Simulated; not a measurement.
What moves the pressure of Sn?

```yaml
crystal:
  lattice:
    - [-1.59075, 1.59075, 2.91565]
    - [1.59075, -1.59075, 2.91565]
    - [1.59075, 1.59075, -2.91565]
  atoms:
    - { symbol: Sn, position: [0.00000, 0.00000, 0.00000] }
```

The cell is COD entry 1540069, as deposited and not checked against the literature; nothing was relaxed.

Method: DFT, PBE, all-electron LAPW, scalar-relativistic.

Settings: a Γ-centred 18×18×18 k mesh, Fermi–Dirac smearing of 0.03 eV, basis error target 1 meV/atom, no spin polarisation.

Spin–orbit coupling is off unless a change turns it on.

In this reference run the pressure is -1.6 GPa (positive in compression). Each change below is made alone, on the same k mesh, with fractional coordinates held unless an atom is moved; x, y and z are the Cartesian axes.

Problem. One change shifts the pressure by -3.6 GPa. Which?
A. volume scaled by 1.01
B. functional r2scan
C. volume scaled by 1.02
D. equal xy, yz and zx engineering shear strains of +3 %
E. volume scaled by 0.98
F. functional lda

Solution. F. The others give: volume scaled by 1.02, -0.7 GPa; equal xy, yz and zx engineering shear strains of +3 %, 0.0 GPa; functional r2scan, -1.1 GPa; volume scaled by 1.01, -0.4 GPa; volume scaled by 0.98, +0.8 GPa.

Run times: 7 timed runs behind this took 18 to 95 s of wall time each (median 30 s), on one thread of various AMD EPYC, Arm Neoverse and Intel Xeon processors (where recorded). Launch command of the longest: `dft run input.yaml --threads 1 --pin off --max-ram 3072MiB --backend cpu --events-out ev --progress --plain --runs-dir out`. Some hosts were shared with other jobs. The program was a development build.
